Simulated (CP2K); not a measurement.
Crystal: MgO.

```
Mg O
1.0
     2.96561    0.00000    0.00000
     1.48280    2.56829    0.00000
     1.48280    0.85610    2.42141
Mg O
1 1
Direct
  0.00000 0.00000 0.00000
  0.50000 0.50000 0.50000
```

The cell is a database's computed one.

Base run:

| Item | Value |
| --- | --- |
| Program | CP2K 2026.2 |
| Functional | rev-vdW-DF2 |
| Potentials or basis | POTENTIAL_UZH Mg GTH-PBE-q10, O GTH-PBE-q6; TZVP-MOLOPT-PBE-GTH basis |
| Density cutoff | 19048 eV |
| k mesh | 11 × 11 × 11 |
| Occupations | fermi-dirac, width 0.05 eV |
| Spin | no spin polarisation |

Its results: band gap on the k mesh 4.84 eV, direct; pressure 8.3 GPa.

Task: The run is repeated on the same cell with these changes: functional from rev-vdW-DF2 to PBE. What comes out?

Result: Band gap on the k mesh 4.82 eV, direct; pressure 10.9 GPa.

Caveats: the basis of atomic orbitals isn't converged, which shifts pressures, moduli and gaps; the potentials were made for another functional, which shifts forces and pressure (some runs); the run breaks the cell's symmetry a little (some runs).

Wall-clock times with 2 atoms in the input: rev-vdW-DF2 band structure, 45 s; PBE band structure, 52 s. They ran on one thread of Arm Neoverse V1. Launch command: `OMP_NUM_THREADS=1 cp2k.psmp -i mgo_bands.inp -o mgo_bands.out`. Each time covers all that its run computed. The hosts were shared with other jobs, which can slow a run.
